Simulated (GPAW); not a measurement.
Runs of GPAW 26.7.0 on PdAu3. It takes space group Pm-3m (No. 221, cubic). The conventional cell has a = 4.071 Å, b = 4.071 Å, c = 4.071 Å, α = 90.00°, β = 90.00°, γ = 90.00°. Au (site symmetry 4/mmm) is surrounded by 8 Au at 2.88 Å and 4 Pd at 2.88 Å. Pd (site symmetry m-3m) is surrounded by 12 Au at 2.88 Å. The cell comes from a database or a generator and needn't be the stable form of this composition.

```tsv
level	gap on the mesh (eV)	pressure (GPa)	relaxed volume (Å³/atom)
PBEsol+D3	none	-0.1	16.10
PBEsol+D3(BJ)+ATM	none	0.0	16.19
PBEsol+D4	none	0.0	(b)
PBEsol+D3(BJ)	none	-0.1	16.05
PBEsol	none	0.1	(a)
```

Alike in all rows: task relaxation of cell and atoms; potentials or basis PAW data sets generated in the run's folder for this functional, pw; no spin polarisation; cell relaxed; k mesh 7 × 7 × 7; cutoff (eV) 600; smearing fermi-dirac 0.05 eV.

Question: Estimate the missing entries.

Answer: (a) 16.57; (b) 16.28.

Caveats: with these Cu and Au data sets, volumes or pressures lay over 1.5 % or 2 GPa off other programs in two to four cells of ten; the real-space grid changes only in steps as the cell moves; pairwise dispersion overbinds metals, which lowers pressure and volume (some runs).

A k mesh can miss the band edges, and the runs leave out spin-orbit coupling on Au, Pd.

A gap of «none» marks a metal or a gap under the smearing width.

Timing: 5 timed runs behind this (inputs of 4 atoms) needed 92 s to 2.1 min of wall time each (median 2.1 min), on one thread of Arm Neoverse V2. Of these: PBEsol cell relaxation, 92 s; PBEsol+D3 cell relaxation, 2.1 min; PBEsol+D3(BJ) cell relaxation, 2.1 min; PBEsol+D4 cell relaxation, 2.1 min. Each time covers all that its run computed. The hosts were shared with other jobs, which can slow a run.
